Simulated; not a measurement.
BaO:

```
CELL_PARAMETERS angstrom
0.00000 2.75000 2.75000
2.75000 0.00000 2.75000
2.75000 2.75000 0.00000
ATOMIC_POSITIONS crystal
Ba 0.00000 0.00000 0.00000
O 0.50000 0.50000 0.50000
```

Base run:

* Program: an electronic-structure code
* Functional: HSE06
* Potentials or basis: all-electron PAW datasets made for the crystal
* Cutoff: 360 eV (chosen from the basis error)
* k mesh: 6 × 6 × 6
* Occupations: fermi-dirac, width 0.05 eV
* Spin: no spin polarisation

Its results: band gap on the k mesh 3.24 eV, direct; pressure 1.3 GPa.

Question: The run is repeated on the same cell with these changes: functional from HSE06 to PBE0. What comes out?

Answer: Band gap on the k mesh 3.97 eV, direct; pressure 1.3 GPa.

Caveats: spin-orbit coupling is left out, which moves the levels of the heavy elements.

A k mesh can miss the band edges.

Wall times with 2 atoms in the input: HSE06 single point, 1.9 min; PBE0 single point, 2 min. They ran on one thread of AMD EPYC 7R43 (Zen 3). Each time covers all that its run computed. The hosts were shared with other jobs. The program was a development build.
